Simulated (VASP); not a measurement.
# Find the fault: Fe, self-consistent run

Fe, Im-3m (no. 229), 1 atom in the cell. PBE; PAW potentials Fe (PBE set).

The run ends normally, but its results are wrong: energy lower by 1039.5 meV/atom; pressure 10.03 in place of -9.75 GPa.

The input:

INCAR:
```
  ALGO = Normal
  EDIFF = 1E-7
  ENCUT = 520
  ISIF = 2
  ISMEAR = 1
  ISPIN = 2
  LASPH = False
  LCHARG = False
  LMAXMIX = 4
  LMAXPAW = -1
  LORBIT = 11
  LREAL = False
  LWAVE = False
  MAGMOM = 3
  NELM = 100
  PREC = Accurate
  SIGMA = 0.1
```

KPOINTS:
```
k-points
0
Gamma
  11 11 11
```

POSCAR:
```
Fe
1.0
   -1.4430000000      1.4430000000      1.4430000000
    1.4430000000     -1.4430000000      1.4430000000
    1.4430000000      1.4430000000     -1.4430000000
Fe
1
Direct
    0.0000000000      0.0000000000      0.0000000000
```

Commands:
```
cat potpaw_PBE.64/Fe/POTCAR > POTCAR
mpirun -np 1 vasp_std > vasp.out
```

## Answer

Cause: too many one-centre terms cut. LMAXPAW = -1 leaves out the one-centre corrections inside the PAW spheres.

Changes that mend it:
```
- LASPH = False
- LMAXPAW = -1
+ LASPH = True
```

The working inputs serve as the yardstick here. Their own meshes and cutoffs needn't be converged.

Wall time of the runs: PBE single point (2 runs), 16 to 18 s each; PBE relaxation, 4 min. They ran on one MPI rank of Intel Xeon Platinum 8375C (Ice Lake). This isn't a like-for-like benchmark. The hosts were shared, so the times are rough.
